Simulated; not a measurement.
# Which way does BeSe + MgTe ⇌ BeTe + MgSe run?

Plane-wave DFT with scalar-relativistic PAW potentials, cutoff 420 eV, Γ-centred meshes chosen by cell and gap, Gaussian smearing with energies taken to zero width. Every cell was relaxed (cell and atoms) in a run of its own, within the symmetry of its start. Functional: PBEsol.

Total energies hold large constants for each element; a whole number of eV per atom of each element is taken off below, which cancels in a balanced reaction.

```csv
compound,lowest structure computed,structures tried,V (Å³/atom),gap on mesh (eV),"E (eV per formula unit, common shift removed)"
BeSe,F-43m,2,16.86,2.47,-2.1622
MgTe,P6_3/mmc,4,25.79,0.83,-1.2477
BeTe,F-43m,3,22.02,1.84,-0.5653
MgSe,Fm-3m,4,20.24,1.77,-2.7838
```

Task: Work out the reaction energy at 0 K.

Result: ΔE = E(BeTe) + E(MgSe) − E(BeSe) − E(MgTe) = 0.061 eV, or 5.9 kJ per mole of reaction (15.2 meV/atom). The left side is lower: Be takes Se and Mg takes Te. Pauling's electronegativities (Mg 1.31, Be 1.57; Se 2.55, Te 2.1) would pair Mg with Se, the most ionic bond; the result goes the other way, so matching of sizes, lattice energies or covalent bonding outweigh it. All four are computed as solids; where they are solids at ordinary conditions entropy changes little. A lower structure that wasn't tried would shift the value, and mixed crystals may lie lower than either side. This functional puts MgTe lowest in P6_3/mmc, which isn't its usual phase at room temperature.

Spin-orbit coupling is left out, which matters for the bands of heavy elements.

Cost: 4 timed runs behind this (PBEsol cell relaxation; inputs of 2 to 4 atoms) took 1.5 to 18 s of wall time each, on 1 to 4 threads of various Arm Neoverse and Intel Xeon processors. Launch command of the longest: `dft run input.yaml --threads 1 --pin off --max-ram 2560MiB --backend cpu --events-out ev --progress --plain --runs-dir out`. The hosts were shared with other jobs. The program was a development build.
